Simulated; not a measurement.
Crystal: TiCo3.

```
CELL_PARAMETERS angstrom
3.57100 0.00000 0.00000
0.00000 3.57100 0.00000
0.00000 0.00000 3.57100
ATOMIC_POSITIONS crystal
Co 0.50000 0.50000 0.00000
Co 0.50000 0.00000 0.50000
Co 0.00000 0.50000 0.50000
Ti 0.00000 0.00000 0.00000
```

Program: an electronic-structure code. Alike in all runs: task band structure; potentials or basis all-electron LAPW, scalar-relativistic; spin collinear, ferromagnetic start; cell as given; k mesh 8 × 8 × 8; cutoff (eV) 276; smearing fermi-dirac 0.05 eV; basis error allowed 0.002 eV/atom.

Task: Order these runs on this cell by their pressure, lowest first.
A. level r2SCAN
B. level PBEsol
C. level LDA

Result: C (-15.4 GPa), B (-3.9 GPa), A (3.3 GPa).

Caveats: the starting moments weren't kept.

Timing: 3 timed runs behind this (inputs of 4 atoms) took 18 to 35 s of wall time each, on 4 threads of Arm Neoverse V2. The hosts were shared, and the program was a development build.
